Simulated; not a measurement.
Wanted: the native input for a run.

- Task: band structure
- Functional: HSE06
- Potentials or basis: built-in PAW
- Cutoff: 420 eV (not typed: the program's choice for these potentials)
- k mesh: 6 × 6 × 4
- Occupations: fermi-dirac, width 0.05 eV
- Spin: no spin polarisation
- Path: [["G", "M", "K", "G", "A", "L", "H", "A"], ["L", "M"], ["K", "H"]]
- Points for each segment of the path: 4

The system is HfS2.

```xyz
3
Lattice="3.6397 0.0000 0.0000 -1.8198 3.1520 0.0000 0.0000 0.0000 6.0556" Properties=species:S:1:pos:R:3 pbc="T T T"
Hf    0.0000    0.0000    0.0000
S     0.0000    2.1014    1.4294
S     1.8198    1.0507    4.6262
```

The cell is a database's computed one.

One way to write it, as run:

input

```
crystal:
  lattice:
    - [3.63966418, 0.0, 0.0]
    - [-1.81983209, 3.1520416411, 0.0]
    - [0.0, 0.0, 6.05556247]
  atoms:
    - { symbol: Hf, position: [0.0, 0.0, 0.0] }
    - { symbol: S, position: [0.3333333333, 0.6666666667, 0.23604795] }
    - { symbol: S, position: [0.6666666667, 0.3333333333, 0.76395205] }
hamiltonian:
  xc: hse06
  pseudopotentials: { kind: paw }
kpoints:
  mp_grid: { grid: [6, 6, 4] }
  band_path:
    path:
      - [[0.0, 0.0, 0.0], [0.5, 0.0, 0.0], [0.3333333333, 0.3333333333, 0.0], [0.0, 0.0, 0.0], [0.0, 0.0, 0.5], [0.5, 0.0, 0.5], [0.3333333333, 0.3333333333, 0.5], [0.0, 0.0, 0.5]]
      - [[0.5, 0.0, 0.5], [0.5, 0.0, 0.0]]
      - [[0.3333333333, 0.3333333333, 0.0], [0.3333333333, 0.3333333333, 0.5]]
    npoints: 4
scf:
  occupations: { method: fermi_dirac, width: 0.05 }
  n_extra_bands: 7
output:
  forces: true
  stress: true
  eigenvalues: true
  fatbands: false
```

Results of the run:

The pressure is 1.0 GPa and the largest force is 0.047 eV/Å. The band gap on the k mesh is 2.06 eV, indirect (least direct gap 2.91 eV) and the band gap along the path is 2.02 eV, indirect (least direct gap 2.96 eV).

Caveat: spin-orbit coupling is left out, which moves the levels of the heavy elements; this functional lacks dispersion, which binds the layers, so the pressure and a relaxed spacing across them are unreliable; the PAW data sets come from PBE, with cores solved anew for the run's functional, which leaves a small shift of forces and pressure; the thresholds are loose for stress.

Run time: 60 s on 1 × NVIDIA H100 80GB HBM3 with 2 threads of AMD EPYC 7R13 Processor (Zen 3) (shared host), peak memory 2.7 GiB.
